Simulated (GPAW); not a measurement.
Runs of GPAW 26.7.0 on InAg3. The structure is cubic, space group Pm-3m (No. 221). The conventional cell has a = 4.144 Å, b = 4.144 Å, c = 4.144 Å, α = 90.00°, β = 90.00°, γ = 90.00°. Around In (site symmetry m-3m) lie 12 Ag at 2.93 Å. Ag (site symmetry 4/mmm) is surrounded by 4 In at 2.93 Å and 8 Ag at 2.93 Å. 

```tsv
task	level	potentials or basis	spin	cell	k mesh	optimizer	fmax	max steps	convergence	band path	gap on the mesh (eV)	pressure (GPa)	V0 of scaled cells (Å³/atom)	relaxed volume (Å³/atom)	B0 (GPa)
equation of state	LDA	the program's PAW data sets (release 1.2.1) made for this functional, pw	off	as given	5 × 5 × 5	-	-	-	-	-	-	-	17.03	-	(c)
relaxation of cell and atoms	PBEsol	PAW data sets generated in the run's folder for this functional, pw	off	relaxed	6 × 6 × 6	BFGS	0.02 eV/Å	60	density=1e-05 forces=0.0001	-	none	0.0	-	(a)	-
band structure	PBEsol	PAW data sets generated in the run's folder for this functional, pw	SOC, no magnetisation	as given	7 × 7 × 7	-	-	-	-	GXMGRX,MR	-	-0.6	-	-	-
relaxation of cell and atoms	PBEsol+D3(BJ)	PAW data sets generated in the run's folder for this functional, pw	off	relaxed	6 × 6 × 6	BFGS	0.02 eV/Å	60	density=1e-05 forces=0.0001	-	none	0.0	-	16.92	-
relaxation of cell and atoms	PBEsol+D3	PAW data sets generated in the run's folder for this functional, pw	off	relaxed	6 × 6 × 6	BFGS	0.02 eV/Å	60	density=1e-05 forces=0.0001	-	none	0.0	-	(b)	-
relaxation of cell and atoms	PBEsol+D4	PAW data sets generated in the run's folder for this functional, pw	off	relaxed	6 × 6 × 6	BFGS	0.02 eV/Å	60	density=1e-05 forces=0.0001	-	none	0.0	-	17.25	-
single point	PBEsol	PAW data sets generated in the run's folder for this functional, pw	off	as given	7 × 7 × 7	-	-	-	-	-	none	-0.6	-	-	-
equation of state	PBEsol	PAW data sets generated in the run's folder for this functional, pw	off	as given	7 × 7 × 7	-	-	-	-	-	-	-	17.70	-	106
```

Alike in all rows: cutoff (eV) 600; smearing fermi-dirac 0.05 eV.

Task: Fill in the values left out.

Result: (a) 17.67; (b) 17.07; (c) 123.

Caveats: the real-space grid changes only in steps as the cell moves (some runs); pairwise dispersion overbinds metals, which lowers pressure and volume (some runs); spin-orbit coupling was added after a scalar SCF, so levels and gaps hold it while energy, forces, pressure and moments don't (some runs); this program's spin-orbit splittings come out too wide for heavy elements (some runs).

A k mesh can miss the band edges, and rows without SOC leave out spin-orbit coupling on Ag, In.

A gap of «none» marks a metal or a gap under the smearing width.

Run times: 8 timed runs behind this (inputs of 4 atoms) needed 44 s to 4.8 min of wall time each (median 2.6 min), on one thread of Arm Neoverse V1 or Arm Neoverse V2. Among them: PBEsol single point, 44 s; PBEsol cell relaxation, 2 min; LDA equation of state, 2.3 min; PBEsol+D3 cell relaxation, 2.8 min; PBEsol+D3(BJ) cell relaxation, 2.9 min; PBEsol equation of state, 4.8 min. Each time covers all that its run computed. The hosts were shared, so the times are rough.
